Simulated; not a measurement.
Input and command of a plane-wave DFT calculation:

```yaml
crystal:
  lattice:
    - [4.1969695393, 0.0, 0.0]
    - [-2.0984847696, 3.6346822399, 0.0]
    - [0.0, 0.0, 6.7613105496]
  atoms:
    - { symbol: Li, position: [0.6666666667, 0.3333333333, 0.8770509989] }
    - { symbol: Li, position: [0.3333333333, 0.6666666667, 0.3770509989] }
    - { symbol: Br, position: [0.6666666667, 0.3333333333, 0.4979470011] }
    - { symbol: Br, position: [0.3333333333, 0.6666666667, 0.9979470011] }
basis:
  ecutwfc: 500
kpoints:
  mp_grid: { grid: [6, 6, 4] }
hamiltonian:
  xc: r2scan
scf:
  occupations: { method: gaussian, width: 0.02 }
output:
  forces: true
  stress: true
  eigenvalues: true
relax:
  adjacent_minimum: "off"
  f_tol: 0.01
  max_steps: 30
  cell: { stress_tol: 0.1, fix: [volume] }
```

```bash
dft run input.yaml --threads 1 --pin off --max-ram 2560MiB --backend cpu --events-out ev --progress --plain --runs-dir out
```

Processor: Arm Neoverse V2, 1 thread, on a host shared with other jobs.

Q: Estimate time, memory and problem size.

A: About 15 s on 1 thread of Arm Neoverse V2, with other jobs on the host, peak memory 0.51 GiB. It solves 14 bands at 21 k points (the mesh reduced by the symmetry that the task leaves, which can be less than the crystal's) with about 2623 plane waves, in 9 SCF iterations over 2 ionic steps.
